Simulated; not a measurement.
Sr, one cell by several methods

```xyz
1
Lattice="0.0000 3.0336 3.0336 3.0336 0.0000 3.0336 3.0336 3.0336 0.0000" Properties=species:S:1:pos:R:3 pbc="T T T"
Sr    0.0000    0.0000    0.0000
```

Structure from Materials Project entry mp-76 (possibly hypothetical), not relaxed further.

Levels of theory: DFT, r2SCAN, PAW with the program's default frozen-core files, scalar-relativistic; DFT, r2SCAN, all-electron PAW with datasets made for the crystal, scalar-relativistic; DFT, r2SCAN, all-electron LAPW, scalar-relativistic.

For PAW: a Γ-centred 9×9×9 k mesh, Fermi–Dirac smearing of 0.03 eV, cutoff 500 eV, no spin polarisation; the PAW files were made with PBE, and the program remakes their frozen cores for this functional. The crystal-made all-electron datasets (AE datasets) take a cutoff of 200 eV at this cell. LAPW targets a basis error of 0.25 meV/atom. The runs share mesh, smearing and spin set-up. Plane-wave (PAW) pressures include the program's estimate of the Pulay term.

Stress and pressure are positive in compression.

Levels count from the Fermi level.

```csv
quantity,PAW,AE datasets,LAPW
pressure (GPa),0.17,0.16,0.16
highest filled level at Γ (eV),-3.791,-3.791,-3.792
lowest empty level at Γ (eV),2.733,2.732,2.732
highest filled level at X (eV),-0.554,-0.554,-0.554
lowest empty level at X (eV),0.541,0.541,0.541
```

Cost: 3 timed runs behind this took 5.5 to 9.2 s of wall time each, on one thread (processor not recorded). The program was a development build.
